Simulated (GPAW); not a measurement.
The system is LiF (Griceite).

```
CELL_PARAMETERS angstrom
0.00000 2.01400 2.01400
2.01400 0.00000 2.01400
2.01400 2.01400 0.00000
ATOMIC_POSITIONS crystal
F 0.50000 0.50000 0.50000
Li 0.00000 0.00000 0.00000
```

```yaml
Program: GPAW 26.7.0
Task: relaxation of cell and atoms
Functional: PBEsol
Dispersion: D3(BJ)
Potentials_or_basis: PAW data sets generated in the run's folder for this functional
Cutoff: 800 eV
Basis: pw
k_mesh: 11 × 11 × 11
Occupations: fermi-dirac, width 0.05 eV
Spin: no spin polarisation
```

At the start: pressure -5.4 GPa; volume 8.17 Å³/atom.

Question: How do energy, volume and symmetry change on relaxing?

Answer: Over 4 steps the energy falls by 3.2 meV/atom and the volume is 7.60 Å³/atom (-7.0 %); space group Fm-3m (No. 225, to 0.05 Å).

The path:
| step | energy change (eV) | largest force (eV/Å) | pressure (GPa) | volume (Å³) |
| --- | --- | --- | --- | --- |
| 1 | 0.0000 | 0.0000 | -5.39 | 16.34 |
| 2 | -0.0019 | 0.0000 | -5.02 | 16.24 |
| 3 | -0.0051 | 0.0000 | 0.51 | 15.10 |
| 4 | -0.0065 | 0.0000 | -0.04 | 15.20 |

Final structure:
```
F Li
1.0
     0.00000    1.96598    1.96598
     1.96598    0.00000    1.96598
     1.96598    1.96598    0.00000
F Li
1 1
Direct
  0.50000 0.50000 0.50000
  0.00000 0.00000 0.00000
```

Caveat: the data sets keep Ga 3d, Li 1s and Be 1s frozen, and some such compounds lay over 1.5 % in volume off other programs; the real-space grid changes only in steps as the cell moves.

The PBEsol+D3(BJ) cell relaxation behind this (2 atoms in its input) needed 38 s (wall time) on one thread of Arm Neoverse V1. The host was shared with other jobs, which can slow a run.
